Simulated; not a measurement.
Sr2GaSbO6 (I4/m) from a database structure was relaxed with 4 functionals, cell and atoms free, the symmetry of the start kept (meshes: PBE 6×6×6, r2SCAN 6×6×6, PBEsol 6×6×6, LDA 6×6×6). Calculated for a static, non-magnetic cell.

The LDA result:
```cif
data_structure
_symmetry_space_group_name_H-M 'I4/m'
_symmetry_Int_Tables_number 87
_cell_length_a 5.4605
_cell_length_b 5.4605
_cell_length_c 7.9113
_cell_angle_alpha 90.000
_cell_angle_beta 90.000
_cell_angle_gamma 90.000
_cell_volume 235.89
loop_
_atom_site_label
_atom_site_type_symbol
_atom_site_symmetry_multiplicity
_atom_site_Wyckoff_symbol
_atom_site_fract_x
_atom_site_fract_y
_atom_site_fract_z
_atom_site_occupancy
Sr1 Sr 4 d 0.00000 0.50000 0.25000 1
Ga1 Ga 2 a 0.00000 0.00000 0.00000 1
Sb1 Sb 2 b 0.50000 0.50000 0.00000 1
O1 O 8 h 0.70876 0.79361 0.00000 1
O2 O 4 e 0.50000 0.50000 0.24934 1
```

It is tetragonal, I4/m (No. 87); a = 5.461 Å, c = 7.911 Å in the conventional setting, 11.79 Å³ an atom. Around Sr lie 12 O at 2.55–3.00 Å; around Ga lie 6 O at 1.95–1.98 Å; around Sb lie 6 O at 1.97 Å; around O lie 1 Ga at 1.95 Å and 1 Sb at 1.97 Å and 4 Sr at 2.55–3.00 Å; around O lie 1 Sb at 1.97 Å and 1 Ga at 1.98 Å and 4 Sr at 2.73 Å.

(1) How does the cell change with PBEsol?

(2) What lattice does PBE give?

(3) Held at the r2SCAN cell, what mean stress do LDA and PBE find, and does its sign point to their own minimum?

Answers

(1) a = 5.519 Å, c = 7.997 Å; the volume differs by +3.3 % from LDA's. Sr is surrounded by 12 O at 2.57–3.04 Å; Ga is surrounded by 6 O at 1.97–2.01 Å; Sb is surrounded by 6 O at 1.99 Å (further sites aren't listed).

(2) a = 5.589 Å, c = 8.107 Å; the volume differs by +7.4 % from LDA's. Around Sr lie 12 O at 2.60–3.08 Å; around Ga lie 6 O at 2.00–2.04 Å; around Sb lie 6 O at 2.01 Å (further sites aren't listed).

(3) Yes. LDA -5.25 GPa, and its relaxed volume is -3.3 % from r2SCAN's; PBE +6.11 GPa, and its relaxed volume is +3.8 % from r2SCAN's. Compression counts positive, so a positive stress asks for a larger cell.

Wall-clock times with 10 atoms in the input: LDA single point, 5.5 s; PBE band structure, 9 s; PBE relaxation, 23 s; PBEsol relaxation, 28 s; LDA relaxation, 32 s; r2SCAN relaxation, 46 s. They ran on 4 threads of Arm Neoverse V1. Launch command: `dft run input.yaml --threads 4 --pin off --max-ram 7372MiB --backend cpu --events-out ev --progress --plain --runs-dir out`. The times give a sense of scale, and aren't a controlled comparison. The hosts were shared with other jobs. The program was a development build.
